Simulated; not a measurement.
Computed with an electronic-structure code, DFT PBE, scalar-relativistic, plane waves, PAW. Settings: cutoff 420 eV, Γ-centred meshes spaced at most about 0.3 Å⁻¹ (2π included), Gaussian smearing. No spin polarisation.

Temperature and zero-point effects are left out.

Compare these two cells of ZnCd₃S₄, each relaxed at this level.

A.

```
CELL_PARAMETERS angstrom
4.09874 0.00000 0.00000
-2.04937 3.54961 0.00000
0.00000 0.00000 13.48905
ATOMIC_POSITIONS crystal
Zn 0.33333 0.66667 0.25009
Cd 0.00000 0.00000 0.00949
Cd 0.00000 0.00000 0.49267
Cd 0.66667 0.33333 0.75106
S 0.00000 0.00000 0.19959
S 0.00000 0.00000 0.68204
S 0.33333 0.66667 0.42461
S 0.66667 0.33333 0.94046
```

B.

```
CELL_PARAMETERS angstrom
4.08704 0.00000 0.00000
0.00000 4.08704 0.00000
0.00000 0.00000 11.70780
ATOMIC_POSITIONS crystal
Zn 0.00000 0.00000 0.00000
Cd 0.50000 0.50000 0.23825
Cd 0.00000 0.00000 0.50000
Cd 0.50000 0.50000 0.76175
S 0.50000 0.00000 0.36912
S 0.00000 0.50000 0.63088
S 0.50000 0.00000 0.89306
S 0.00000 0.50000 0.10694
```

Question: Which form is favoured at zero pressure, and by what margin per atom?

Answer: B is lower, by 10 meV/atom. A has space group P3m1 (No. 156), 24.5 Å³/atom and a gap of 1.15 eV on its mesh; B has Zn and Cd ordered on zinc blende sites, space group P-4m2 (No. 115), 24.4 Å³/atom and a gap of 1.17 eV. In A, Zn is surrounded by 4 S at 2.35–2.46 Å; Cd on its first site is surrounded by 4 S at 2.54–2.56 Å; around S on its first site lie 3 Zn at 2.46 Å and 1 Cd at 2.56 Å; 5 more sites not described. In B, Zn has 4 S at 2.40 Å; Cd on a site of symmetry 2mm has 4 S at 2.55–2.56 Å; S on its first site is surrounded by 4 Cd at 2.55 Å; 2 more sites not described. Both come from invented guesses. Shaken at random and relaxed again, B came back.

Kohn–Sham gaps at this level usually fall short of measured ones. Cells without such a test can be saddle points.
